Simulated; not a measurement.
Runs of the program on Fe. Symmetry: Fmmm, No. 69, orthorhombic system. Conventional cell: a = 2.997 Å, b = 3.883 Å, c = 3.930 Å, α = 90.00°, β = 90.00°, γ = 90.00°. Around Fe (site symmetry mmm) lie 12 Fe at 2.45 to 2.76 Å.

| task | level | fixed moment (μB) | cell | k mesh | target pressure (GPa) | gap on the mesh (eV) | pressure (GPa) | moment (μB) |
| --- | --- | --- | --- | --- | --- | --- | --- | --- |
| single point | PBE | 4.5 | as given | 11 × 11 × 11 | - | - | 104.6 | 4.50 |
| relaxation of cell and atoms | PBEsol | - | relaxed to 30 GPa | 13 × 13 × 13 | 30 | none | 30.0 | 1.96 |
| single point | PBE | 2.2 | as given | 11 × 11 × 11 | - | - | (a) | 2.20 |
| relaxation of cell and atoms | PBEsol | - | relaxed to 10 GPa | 13 × 13 × 13 | 10 | none | 10.0 | 2.01 |
| single point | PBE | 1.5 | as given | 11 × 11 × 11 | - | - | -10.5 | 1.50 |
| single point | PBE | 3.0 | as given | 11 × 11 × 11 | - | - | (b) | 3.00 |
| single point | PBE | 0.8 | as given | 11 × 11 × 11 | - | - | -16.5 | 0.80 |
| relaxation of cell and atoms | PBEsol | - | relaxed to 20 GPa | 13 × 13 × 13 | 20 | none | 20.0 | 1.99 |

Alike in all rows: potentials or basis built-in PAW; spin collinear, ferromagnetic start; cutoff (eV) 420; smearing fermi-dirac 0.05 eV.

Task: Estimate the missing entries.

Result: (a) -0.6; (b) 22.0.

Caveats: the total moment is fixed, so each spin has its own Fermi level (some runs); the thresholds are loose for stress (some runs); the plane-wave basis is chosen anew once the cell has moved, so the energies of steps on either side of that aren't comparable (some runs); the PAW data sets come from PBE, with cores solved anew for the run's functional, which leaves a small shift of forces and pressure (some runs); the pressure on the cell as given is tens of GPa (some runs).

A gap of «none» marks a metal or a gap under the smearing width.

Wall times: PBE single point (5 runs), 1.2 to 1.8 s each; PBEsol cell relaxation (3 runs), 15 to 16 s each. They ran on 2 threads of AMD EPYC 9R45 (Zen 5). Launch command: `dft run input.yaml --threads 2 --pin off --max-ram 5632MiB --backend cpu --events-out ev --progress --plain --runs-dir out`. This isn't a like-for-like benchmark. The hosts were shared, so the times are rough. The program was a development build.
